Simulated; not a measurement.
Crystal: TiAu.

```xyz
2
Lattice="3.2540 0.0000 0.0000 0.0000 3.2540 0.0000 0.0000 0.0000 3.2540" Properties=species:S:1:pos:R:3 pbc="T T T"
Au    0.0000    0.0000    0.0000
Ti    1.6270    1.6270    1.6270
```

Measurements of this composition are mostly on another form, of space group No. 51.

Base run:

| Quantity | Value |
| --- | --- |
| Program | unnamed code |
| Functional | PBEsol |
| Potentials or basis | all-electron LAPW, scalar-relativistic |
| Cutoff | 244 eV |
| Density cutoff | 978 eV |
| Basis error allowed | 0.001 eV/atom |
| k mesh | 8 × 8 × 8 |
| Occupations | fermi-dirac, width 0.05 eV |
| Spin | no spin polarisation |

Its results: pressure -5.0 GPa.

Question: The run is repeated on the same cell with these changes: functional from PBEsol to LDA. What comes out?

Answer: Pressure -9.2 GPa.

LDA binds more tightly than PBEsol, so the same cell stands under less pressure.

Not every run made on this cell is shown here.

Wall-clock times with 2 atoms in the input: PBEsol single point, 12 s on one thread of Arm Neoverse V2; LDA band structure, 37 s on one thread of Intel Xeon at 2.5 GHz (Skylake/Cascade Lake). Each time covers all that its run computed. The hosts were shared with other jobs. The program was a development build.
